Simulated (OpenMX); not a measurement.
## TlBr under changes of volume

One of the cells (31.522 Å³/atom); the others are scaled copies at fixed shape and fractional positions:

```
Tl Br
1.0
     3.98000    0.00000    0.00000
     0.00000    3.98000    0.00000
     0.00000    0.00000    3.98000
Tl Br
1 1
Direct
  0.00000 0.00000 0.00000
  0.50000 0.50000 0.50000
```

- Program: OpenMX 3.8.5
- Functional: PBE
- Potentials or basis: OpenMX 2013 PBE set, Tl8.0-s3p2d2f2, Br7.0-s3p2d2f1, fixed grid of 54 × 54 × 54 points
- k mesh: 7 × 7 × 7
- Occupations: fermi-dirac, width 0.05 eV
- Spin: no spin polarisation

| volume (Å³/atom) | energy over the lowest point (meV/atom) | gap on the mesh (eV) |
| --- | --- | --- |
| 29.631 | 38.73 | 2.18 |
| 30.262 | 26.83 | 2.21 |
| 30.892 | 17.55 | 2.24 |
| 31.522 | ? | ? |
| 32.153 | 5.54 | 2.30 |
| 32.783 | 2.09 | 2.32 |
| 33.414 | 0.00 | 2.35 |

Question: What does the run at 31.522 Å³/atom give?

Answer: Energy over the lowest point 10.53 meV/atom; gap on the mesh 2.27 eV.

Worked out: A Birch-Murnaghan fit of order 3 (a polynomial in V^(-2/3)) to the other rows has its minimum at 34.37 Å³/atom, just outside them, with B0 = V·E''(V) = 11.6 GPa (rough, since the energies scatter). It gives 10.60 meV/atom at 31.522 Å³/atom, against the run's 10.53. A straight line through the other rows of the gap, of slope 1.41 eV per unit of ln V (its deformation potential), gives 2.27 eV, against the run's 2.27.

Energies are extrapolated to zero smearing.

Caveats: spin-orbit coupling is left out, which as a rule narrows the gap of such compounds by several tenths of an eV; an odd mesh through Γ misses points on the zone boundary, where band edges often lie; the basis of atomic orbitals isn't converged, which shifts pressures, moduli and gaps.

Run times: 7 timed runs behind this (PBE single point; inputs of 2 atoms) took 2.6 to 2.8 min of wall time each (median 2.6 min), on one thread of Arm Neoverse V2. Launch command: `openmx TlBr.dat -nt 1 > TlBr.std`. The hosts were shared with other jobs, which can slow a run.
